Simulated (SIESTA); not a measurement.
Crystal: AlAs.

```
As Al
1.0
     0.00000    2.83040    2.83040
     2.83040    0.00000    2.83040
     2.83040    2.83040    0.00000
As Al
1 1
Cartesian
  4.2456 4.2456 4.2456
  0.0000 0.0000 0.0000
```

Base run:

* Program: SIESTA 5.4.2
* Functional: AM05
* Potentials or basis: PseudoDojo 0.4 standard (PBEsol files)
* Basis: DZP (energy shift 0.003 Ry; two zetas on semicore shells)
* Grid cutoff: 500 Ry
* Energy shift: 0.003 Ry
* k mesh: 8 × 8 × 8
* Occupations: fermi-dirac, width 0.05 eV
* Spin: no spin polarisation

Its results: band gap on the k mesh 1.53 eV, indirect (least direct gap 2.26 eV); pressure 1.4 GPa.

Question: The run is repeated on the same cell with these changes: functional from AM05 to RPBE; potentials or basis from PseudoDojo 0.4 standard (PBEsol files) to PseudoDojo 0.4 standard (PBE files). What comes out?

Answer: Band gap on the k mesh 1.66 eV, indirect (least direct gap 2.41 eV); pressure 4.9 GPa.

Caveats: the potentials were made for another functional, which shifts forces and pressure; the basis of atomic orbitals isn't converged, which shifts pressures, moduli and gaps.

Wall-clock times with 2 atoms in the input: AM05 band structure, 31 s; RPBE band structure, 32 s. They ran on one thread of Intel Xeon 6975P-C (Granite Rapids). Launch command: `siesta AlAs.fdf > AlAs.out 2>&1`. Each time covers all that its run computed. The hosts were shared with other jobs, which can slow a run.
